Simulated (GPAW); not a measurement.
# MgTe in GPAW: the effect of volume over the given one

The system is MgTe.

```
Te Mg
1.0
     0.00000    3.23200    3.23200
     3.23200    0.00000    3.23200
     3.23200    3.23200    0.00000
Te Mg
1 1
Direct
  0.25000 0.25000 0.25000
  0.00000 0.00000 0.00000
```

The cell comes from a database or a generator and needn't be the stable form of this composition.

Alike in all runs:

```yaml
Program: GPAW 26.7.0
Task: Born charges
Functional: PBE
Potentials_or_basis: GPAW PAW data sets (gpaw-data 1.2.1)
Cutoff: 680 eV
Basis: pw
k_mesh: 4 × 4 × 4
Occupations: fermi-dirac, width 0.01 eV
Spin: no spin polarisation
```

Each run relaxes the cell or the atoms first.

```csv
volume over the given one,gap on the mesh (eV),pressure (GPa),highest phonon frequency (cm⁻¹)
1,2.43,0.8,237
0.95,?,?,?
0.9,2.67,5.7,276
0.85,2.56,9.3,299
0.8,2.43,14.0,324
1.05,2.21,-0.8,220
```

Problem. What does the run with volume over the given one 0.95 give?

Solution. gap on the mesh 2.66 eV; pressure 2.9 GPa; highest phonon frequency 256 cm⁻¹.

Worked out: A parabola through the other rows of the gap on the mesh, of slope -1.91 eV per unit of volume over the given one there, gives 2.60 eV, against the run's 2.66. A parabola through the other rows of the pressure, of slope -50.7 GPa per unit of volume over the given one there, gives 2.8 GPa, against the run's 2.9. A parabola through the other rows of the highest phonon frequency, of slope -394 cm⁻¹ per unit of volume over the given one there, gives 255 cm⁻¹, against the run's 256.

Caveats: some runs use coarse meshes; the cutoff is short for stress and forces, so pressures can be off by a GPa or more; the LO-TO splitting is left out; spin-orbit coupling is left out, which moves the levels of the heavy elements; the cell is more than 3 GPa from zero pressure, which shifts response properties (some runs).

A k mesh can miss the band edges.

Cost: 6 timed runs behind this (inputs of 2 atoms) needed 2.7 to 3 min of wall time each (median 2.7 min), on one thread of Arm Neoverse V2. The hosts were shared with other jobs, which can slow a run.
